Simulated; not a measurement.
## Settings compared: GdCu5

The command:

```bash
dft run input.yaml --threads 1 --pin off --max-ram 2560MiB --backend cpu --events-out ev --progress --plain --runs-dir out
```

Input:

```yaml
crystal:
  lattice:
    - [4.96498659, 0.0, 0.0]
    - [-2.48249329, 4.29980899, 0.0]
    - [0.0, 0.0, 4.07350534]
  atoms:
    - { symbol: Cu, position: [0.3333, 0.6667, 0.0] }
    - { symbol: Cu, position: [0.6666, 0.3333, 0.0] }
    - { symbol: Gd, position: [0.0, 0.0, 0.0], spin: 7.0 }
    - { symbol: Cu, position: [0.5, 0.0, 0.5] }
    - { symbol: Cu, position: [0.5, 0.5, 0.5] }
    - { symbol: Cu, position: [0.0, 0.5, 0.5] }
kpoints:
  mp_grid: { grid: [4, 4, 5], shift: [0, 0, 0] }
magnetization:
  spin_polarized: true
scf:
  occupations: { method: fermi_dirac }
hamiltonian:
  pseudopotentials: { kind: paw }
  xc: pbe
basis:
  ecutwfc: 420
output:
  forces: true
  stress: true
  eigenvalues: true
```

Origin of the cell: a database entry, scaled a little.

The smearing width isn't typed, so it takes its default of 0.1 eV.

Output of this run (shortened):

```
SCF iter   1: F=—  HF=-42477.421264 eV  Δρ=2.59e-1  dr2=1.83e2  dr2_m=5.89e-2  M=7.200 μB ∫|m|=7.337 μB  defer=28
SCF iter   2: F=—  HF=-42463.577539 eV  Δρ=5.89e-2  dr2=4.15e0  dr2_m=3.91e-2  M=7.147 μB ∫|m|=7.152 μB  defer=64
SCF iter   3: F=—  HF=-42459.931530 eV  Δρ=2.72e-2  dr2=3.11e0  dr2_m=2.60e-2  M=7.177 μB ∫|m|=7.181 μB  defer=122
SCF iter   4: F=—  HF=-42459.007173 eV  Δρ=2.18e-2  dr2=1.46e0  dr2_m=1.99e-2  M=7.224 μB ∫|m|=7.226 μB  defer=101
SCF iter   5: F=—  HF=-42458.801161 eV  Δρ=9.88e-3  dr2=2.34e-1  dr2_m=1.70e-2  M=7.248 μB ∫|m|=7.250 μB  defer=101
[… 9 lines left out …]
SCF iter  15: F=—  HF=-42459.116117 eV  Δρ=2.67e-5  dr2=1.44e-6  dr2_m=4.65e-8  M=7.491 μB ∫|m|=7.495 μB  defer=105
SCF iter  16: F=—  HF=-42459.116117 eV  Δρ=5.34e-6  dr2=9.37e-8  dr2_m=9.57e-10  M=7.491 μB ∫|m|=7.495 μB  defer=105
SCF iter  17: F=—  HF=-42459.116117 eV  Δρ=1.09e-5  dr2=2.64e-7  dr2_m=1.72e-10  M=7.491 μB ∫|m|=7.495 μB  defer=105
SCF iter  18: F=—  HF=-42459.116117 eV  Δρ=7.18e-6  dr2=1.19e-7  dr2_m=4.04e-10  M=7.491 μB ∫|m|=7.495 μB  defer=105
SCF iter  19: F=-42459.116117 eV  HF=-42459.116117 eV  Δρ=1.98e-6  dr2=6.94e-9  dr2_m=7.92e-11  M=7.491 μB ∫|m|=7.495 μB
SCF 1 converged in 19 iterations: F = -42459.116117 eV  dr2 = 6.94e-9
SCF converged after 19 iterations
Magnetization: 7.4914 μB (60.2457 up, 52.7543 down)
Absolute magnetization: 7.4970 μB (∫|ρ↑−ρ↓|, with the PAW one-centre terms)
Spin contamination: 0.0971 ħ² per cell (⟨S²⟩ above its minimum at these occupations)
Per-site moments (μB) at R_I (Å): [(0.028498, 1.027300), (0.028498, 1.027300), (6.988045, 1.182328), (0.044143, 1.024029), (0.044142, 1.024028), (0.044142, 1.024028)]
Free energy (F): -42459.116117 eV
Harris-Foulkes:  -42459.116117 eV  (|F-HF|=1.18e-8)
Internal energy: -42458.971665 eV  (E = F + TS)
E sigma→0 (E₀):  -42459.043891 eV
Entropy (-TS):   -0.144453 eV (-24.075 meV/atom)
Fermi energy:    16.236204 eV
--- Per-component energies (eV) ---
  E_band       = -1830.152096
  E_kinetic    = 1906.052335
  E_local      = -24372.248531  (includes V_loc(G=0)·N_el)
  E_nonlocal   = 2224.062992
  E_hartree    = 10794.092521
  E_xc         = -684.342134
  E_vxc        = -835.136845  (∫ρ·V_xc dr)
  E_paw        = -14751.816566  (= ΣΔE_a)
  E_vpaw       = -2341.054185  (= ΣTr[D̂ρ^β])
  E_aug_tail   = 0.001435  (compensation charges beyond the density's cutoff)
  E_ewald      = -17574.773716
  E_smearing   = -0.144453  (= −TS)
  Σ components = -42459.116117   (vs F -42459.116117, Δ=0.00e0)
[… 2 lines left out …]
  atom   2  Cu     0.001411     0.000765     0.000000
  atom   3  Gd    -0.001506     0.000000     0.000000
  atom   4  Cu    -0.000096     0.000000     0.000000
  atom   5  Cu    -0.000610     0.000297     0.000000
  atom   6  Cu    -0.000610    -0.000297     0.000000
  max |Σ_I F_I| component: 3.81e-8 eV/Å
--- Stress (GPa, compression-positive) ---
        6.292912      -0.000000       0.000000
       -0.000000       6.291453       0.000000
        0.000000       0.000000       5.018093
  P = ⅓ Tr σ = 5.8675 GPa (58.675 kbar)
```

The same input was run again with these changes:

1. `scf.eigensolver.kind` default → davidson; `scf.convergence.dr2_threshold` default → 1.0e-09
2. `kpoints.mp_grid.shift` [0, 0, 0] → [0.5, 0.5, 0.5]

| run | end | SCF iterations | P (GPa) | max force component (eV/Å) | gap on mesh (eV) | moment (μB) | ΔE(σ→0) (meV/atom) |
| --- | --- | --- | --- | --- | --- | --- | --- |
| base | converged | 19 | 5.87 | 0.002 | none | 7.49 | 0 |
| 1 | converged | 23 | 5.87 | 0.002 | none | 7.49 | 0.00 |
| 2 | converged | 19 | 5.80 | 0.004 | none | 7.25 | -16.79 |

Energies are compared only where functional, datasets, charge and starting cell are the same.

Caveats of the base run: f shells without a U or exact exchange are poorly placed; no spin-orbit coupling, though heavy elements are present; one start, so the magnetic state may not be the lowest; the k mesh is coarse if the cell is a metal.

Run 2: the k mesh keeps only part of the crystal's symmetry.

The base run took 68 s on 1 thread of Arm Neoverse V1, with other jobs on the host, peak memory 0.49 GiB, from the program's own first density.
